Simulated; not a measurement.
# YCu (Pm-3m): a series of runs, part 2 of 2

Earlier steps stand in the parts before.

## 4. Relaxation of cell and atoms, PBE, target pressure 30 GPa, at which the enthalpy is minimised

Input file input.yaml:

```yaml
crystal:
  lattice:
    - [3.45811539, 0.0, 0.0]
    - [0.0, 3.45811539, 0.0]
    - [0.0, 0.0, 3.45811539]
  atoms:
    - { symbol: "Y", position: [0.0, 0.0, 0.0] }
    - { symbol: Cu, position: [0.5, 0.5, 0.5] }
hamiltonian:
  xc: pbe
  pseudopotentials: { kind: paw }
kpoints:
  mp_grid: { grid: [8, 8, 8] }
scf:
  occupations: { method: fermi_dirac, width: 0.05 }
output:
  forces: true
  stress: true
  eigenvalues: true
relax:
  f_tol: 0.01
  max_steps: 40
  cell: { stress_tol: 0.05, p_target: 30.0 }
```

Potentials or basis: built-in PAW.

Command:

```sh
$ dft run input.yaml --threads 2 --pin off --max-ram 5632MiB --backend cpu --events-out ev --progress --plain --runs-dir out
```

Log:

```text
Warning: RAYON_NUM_THREADS=2 ignored (pool sized by the plan → 2); use --threads N
Engine: dft, x86_64-unknown-linux-gnu
Pseudopotentials: kind: paw
Pseudopotential: Y, paw, valence charge 11, recommended cutoff 420 eV (normal), Y.paw
Pseudopotential: Cu, paw, valence charge 19, recommended cutoff 420 eV (normal), Cu.paw
Functional definition: PBE
  parameter kappa = 0.804
  parameter beta = 0.06672455060314922
  exchange = pbe_x(kappa = kappa, mu = beta*pi^2/3)
  correlation = pbe_c(beta = beta)
Crystal: 2 atoms, lattice volume = 41.354 Å³
Basis set: ecut = 420 eV, 799 PW (Γ), exchange–correlation on 48×48×48 points (8 copies of the dense FFT grid, shifted against one another)
Bands: 19, of which v1, the nominal top of the filled ones, is band 15 counted from 1 (14 counted from 0)
Symmetry: 48 space group operations
Space group: Pm-3m (ITA 221), of the structure as read, at distance tolerance 3.5e-5 Å
k-points: 35 of 512
Non-local potential: Y, projectors of the file, l = 0: 3, l = 1: 2, l = 2: 2, l = 3: 1
Non-local potential: Cu, projectors of the file, l = 0: 3, l = 1: 2, l = 2: 3, l = 3: 1
PAW form: soft (Blöchl's): semilocal exchange-correlation on the pseudo side does not see the compensation charge
PAW one-centre angular grid: Y, 590 points (default); XC on 64 Gauss nodes
PAW one-centre angular grid: Cu, 590 points (default); XC on 64 Gauss nodes
Initial density: superposition of atomic densities (neutral atoms: chi_scale 0, normalization atom), corrected by the library's trained network
Initial wavefunctions: pseudopotential atomic-orbital guess
Functional: x = pbe(κ = 0.804, μ = 0.2195149727645171), c = pbe(β = 0.06672455060314922)
SCF iter   1: F=—  HF=-10474.351564 eV  |F-HF|=—  |Δ(HF+E_count)|=         —  Δρ=2.53e-3  dr2=1.59e-3  ethr=1.77e-3  ⟨swp⟩=5.6  Hψ=2820  notcnv=0
preconditioner: auto → Kerker (q_TF=auto, 2.586 Å⁻¹)  [metal: Δε(μ)=0.034 eV  Ē_g=11.099 eV  σ=0.050 eV  W_gap=0.17  n_scr=18 (ndim 8)  ℏωp=25.8 eV  f_vac=0.000  D(μ)=1.77/eV (n_scr^D=18)]
SCF iter   2: F=—  HF=-10474.352175 eV  |F-HF|=—  |Δ(HF+E_count)|=   6.11e-4  Δρ=5.72e-4  dr2=9.47e-5  ethr=5.31e-6  ⟨swp⟩=2.3  Hψ=1352  notcnv=0
SCF iter   3: F=—  HF=-10474.352174 eV  |F-HF|=—  |Δ(HF+E_count)|=   5.73e-7  Δρ=4.65e-4  dr2=6.84e-5  ethr=3.16e-7  ⟨swp⟩=2.3  Hψ=1020  notcnv=0
SCF iter   4: F=—  HF=-10474.352162 eV  |F-HF|=—  |Δ(HF+E_count)|=   1.26e-5  Δρ=1.07e-4  dr2=3.27e-6  ethr=2.28e-7  ⟨swp⟩=2.3  Hψ=864  notcnv=0
SCF iter   5: F=—  HF=-10474.352164 eV  |F-HF|=—  |Δ(HF+E_count)|=   1.86e-6  Δρ=3.11e-5  dr2=2.86e-7  ethr=1.09e-8  ⟨swp⟩=2.0  Hψ=912  notcnv=0
[... 66 lines left out ...]
basis re-selected at this cell: Δ(F+E_penalty+E_count) = +1.939e-3 eV, ΔP = +0.008 GPa vs the last step (what re-selecting the basis moved, of the pressure what is left beyond the Pulay correction that the steps carried, after the strain that the cell walked since its last selection, with what the two solves' SCF thresholds leave and, on support functions, any second-order correction that the steps lacked; it is no measure of the basis error at this ecutwfc). This SCF's stress stands 2.39e-3 GPa from its target on what of the cell is left free (relax.cell.stress_tol is 5.00e-2 GPa) and its largest allowed force component is 1.49e-29 eV/Å (relax.f_tol is 1.00e-2 eV/Å): within both
SCF converged after 6 iterations
Free energy (F): -10473.639112 eV
Harris-Foulkes:  -10473.639112 eV  (|F-HF|=3.64e-12)
Internal energy: -10473.633310 eV  (E = F + TS)
E sigma→0 (E₀):  -10473.636211 eV
Entropy (-TS):   -0.005802 eV (-2.901 meV/atom)
Fermi energy:    16.501585 eV
--- Per-component energies (eV) ---
  E_band       = -424.449553
  E_kinetic    = 615.446067
  E_local      = -5216.091955  (includes V_loc(G=0)·N_el)
  E_nonlocal   = 434.960165
  E_hartree    = 2279.708904
  E_xc         = -267.570432
  E_vxc        = -320.941736  (∫ρ·V_xc dr)
  E_paw        = -4484.039982  (= ΣΔE_a)
  E_vpaw       = -497.240350  (= ΣTr[D̂ρ^β])
  E_aug_tail   = 0.000263  (compensation charges beyond the density's cutoff)
  E_ewald      = -3836.046340
  E_smearing   = -0.005802  (= −TS)
  E_closure    = -0.000000  (closes the sum)
  Σ components = -10473.639112   (vs F -10473.639112, Δ=0.00e0)
--- Forces (eV/Å), atoms counted from 1 ---
  atom   1  Y     -0.00000000     0.00000000     0.00000000
  atom   2  Cu     0.00000000     0.00000000     0.00000000
  max |Σ_I F_I| component: 2.92e-29 eV/Å
--- Stress (GPa, compression-positive) ---
       30.002390       0.000000       0.000000
        0.000000      30.002390       0.000000
        0.000000       0.000000      30.002390
  P = ⅓ Tr σ = 30.0024 GPa (300.024 kbar)
--- Band table (eV; the first three rows and the last of 35) ---
  k-point 0: bands = ["-97.0268", "-54.3852", "-54.3852", "-54.3852", "-25.7317", "-5.4284", "-5.4284", "-5.4284", "9.1258", "11.7457", "11.7457", "12.9001", "12.9001", "12.9001", "16.8549", "16.8549", "22.3704", "22.3704", "22.3704"]
  k-point 1: bands = ["-97.0269", "-54.3858", "-54.3852", "-54.3852", "-25.7175", "-5.5852", "-5.4162", "-5.4162", "9.4625", "11.8249", "11.8832", "12.8927", "12.8927", "12.9168", "16.8095", "16.9240", "21.0480", "21.0480", "22.3589"]
  k-point 2: bands = ["-97.0268", "-54.3869", "-54.3851", "-54.3851", "-25.6832", "-5.9456", "-5.3866", "-5.3866", "10.3700", "12.0287", "12.1990", "12.8788", "12.8788", "12.9576", "16.6692", "16.6862", "19.5891", "19.5891", "22.2686"]
  k-point 34: bands = ["-97.0265", "-54.3880", "-54.3880", "-54.3880", "-25.4559", "-6.1052", "-6.1052", "-6.1052", "12.7047", "12.7047", "12.7047", "13.3306", "13.3306", "13.9181", "13.9181", "13.9181", "18.6570", "24.3386", "24.3386"]
--- Relaxed structure (5 steps of the walk, 5 accepted, 1 SCFs on fresh bases) ---
  F+E_penalty+E_count = -10473.63911159 eV   max|allowed force component| = 1.486e-29 eV/Å   (the final SCF, on the basis selected at the relaxed cell)
  cell:  # Å, volume = 32.6433 Å³
    - [3.1959368437840556, -1.1074097180226606e-33, -1.364200377274292e-34]
    - [-5.9382839951939775e-34, 3.1959368437840556, -6.419766481290786e-35]
    - [2.1746958955372537e-33, -6.419766481290786e-35, 3.1959368437840556]
  atoms:
    - { symbol: Y, position: [-1.1818287676555467e-37, 1.7404078226202412e-36, 6.33156677431613e-48] }
    - { symbol: Cu, position: [0.5, 0.5, 0.5] }
```

Wall time 3.9 s (2 threads of Intel Xeon Platinum 8488C (Sapphire Rapids), shared host); peak memory 0.41 GiB.

What came out:

```
Free energy                                            : -10473.6391 eV
Relaxed volume                                         : 16.32 Å³/atom
Relaxed cell                                           : a = 3.196 Å, b = 3.196 Å, c = 3.196 Å, α = 90.00°, β = 90.00°, γ = 90.00°
Space group after relaxing (to 0.05 Å)                 : Pm-3m (No. 221)
Energy change on relaxing (the enthalpy is what falls) : +356.5 meV/atom
Ionic steps                                            : 6
Pressure after relaxing                                : 30.0 GPa
Band gap on the k mesh                                 : none (metal or under the smearing width)
```

Step by step:
```
step  energy change (eV)  largest force (eV/Å)  volume (Å³)
   1              0.0000                0.0000        41.35
   2              0.2900                0.0000        35.60
   3              0.8968                0.0000        31.73
   4              0.6933                0.0000        32.74
   5              0.7111                0.0000        32.64
   6              0.7131                0.0000        32.64
```

Final structure:
```
CELL_PARAMETERS angstrom
3.19594 0.00000 0.00000
0.00000 3.19594 0.00000
0.00000 0.00000 3.19594
ATOMIC_POSITIONS crystal
Y 0.00000 0.00000 0.00000
Cu 0.50000 0.50000 0.50000
```

Levels at points of the mesh, in eV from the Fermi level:
| k point | band 11 | band 12 | band 13 | band 14 | band 15 | band 16 | band 17 | band 18 | band 19 |
| --- | --- | --- | --- | --- | --- | --- | --- | --- | --- |
| (0.00, 0.00, 0.00) | -4.76 | -3.60 | -3.60 | -3.60 | 0.35 | 0.35 | 5.87 | 5.87 | 5.87 |
| (0.00, 0.00, -0.50) | -3.63 | -3.63 | -3.56 | -3.49 | -2.14 | -0.03 | 1.78 | 1.78 | 5.79 |
| (0.00, -0.50, -0.50) | -4.03 | -4.03 | -3.19 | -2.49 | 1.03 | 1.03 | 1.12 | 4.04 | 4.04 |
| (-0.50, -0.50, -0.50) | -3.80 | -3.17 | -3.17 | -2.58 | -2.58 | -2.58 | 2.16 | 7.84 | 7.84 |

Caveat: the volume moved by over 15 %; the plane-wave basis is chosen anew once the cell has moved, so the energies of steps on either side of that aren't comparable.

## 5. Overview

```csv
cell,target pressure (GPa),gap on the mesh (eV),pressure (GPa)
relaxed to 10 GPa,10,none,10.0
relaxed to 20 GPa,20,none,20.0
relaxed to 30 GPa,30,none,30.0
```

Alike in all rows: task relaxation of cell and atoms; level PBE; potentials or basis built-in PAW; no spin polarisation; k mesh 8 × 8 × 8; cutoff (eV) 420; smearing fermi-dirac 0.05 eV.

Caveats: the plane-wave basis is chosen anew once the cell has moved, so the energies of steps on either side of that aren't comparable; the volume moved by over 15 % (some runs).

Absolute energies hang on the potentials; compare differences alone.
